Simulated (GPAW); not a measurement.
Runs of GPAW 26.7.0 on SbAs. The structure is trigonal, space group R3m (No. 160). The conventional cell has a = 4.065 Å, b = 4.065 Å, c = 11.150 Å, α = 90.00°, β = 90.00°, γ = 120.00°. Sb (site symmetry 3m) is surrounded by 3 As at 2.73 Å. As (site symmetry 3m) has 3 Sb at 2.73 Å as nearest neighbours. The cell is a database's computed one.

```tsv
task	level	potentials or basis	spin	cell	band path	band points	spin axis theta (degrees)	spin axis phi (degrees)	optimizer	gap on the mesh (eV)	pressure (GPa)	relaxed volume (Å³/atom)	largest force (eV/Å)
band structure	LDA	the program's PAW data sets (release 1.2.1) made for this functional, pw	SOC, no magnetisation	as given	GLB1,BZGX,QFP1Z,LP	60	0	0	-	-	-3.3	-	0.06
relaxation of cell and atoms	r2SCAN+D4	GPAW PAW data sets (gpaw-data 1.2.1), pw	off	relaxed	-	-	-	-	LBFGS	none	0.0	25.89	0.01
band structure	SCAN	GPAW PAW data sets (gpaw-data 1.2.1), pw	SOC, no magnetisation	as given	GLB1,BZGX,QFP1Z,LP	100	90	0	-	-	(a)	-	-
relaxation of cell and atoms	LDA	the program's PAW data sets (release 1.2.1) made for this functional, pw	off	relaxed	-	-	-	-	LBFGS	none	0.0	(b)	-
```

Alike in all rows: k mesh 6 × 6 × 6; cutoff (eV) 600; smearing fermi-dirac 0.05 eV.

Problem. Estimate the missing entries.

Solution. (a) -1.3; (b) 24.57.

Caveats: spin-orbit coupling was added after a scalar SCF, so levels and gaps hold it while energy, forces, pressure and moments don't (some runs); this program's spin-orbit splittings come out too wide for heavy elements (some runs); the real-space grid changes only in steps as the cell moves (some runs); the PAW data sets were made with another functional, which shifts forces and pressure a little (some runs); pairwise dispersion overbinds metals, which lowers pressure and volume (some runs).

A k mesh can miss the band edges, and rows without SOC leave out spin-orbit coupling on As, Sb.

A gap of «none» marks a metal or a gap under the smearing width.

Wall-clock times with 2 atoms in the input: LDA band structure, 26 s; LDA cell relaxation, 93 s; SCAN band structure, 1.7 min; r2SCAN+D4 cell relaxation, 5.2 min. They ran on one thread of Intel Xeon 6975P-C (Granite Rapids). This isn't a like-for-like benchmark. The hosts were shared, so the times are rough.
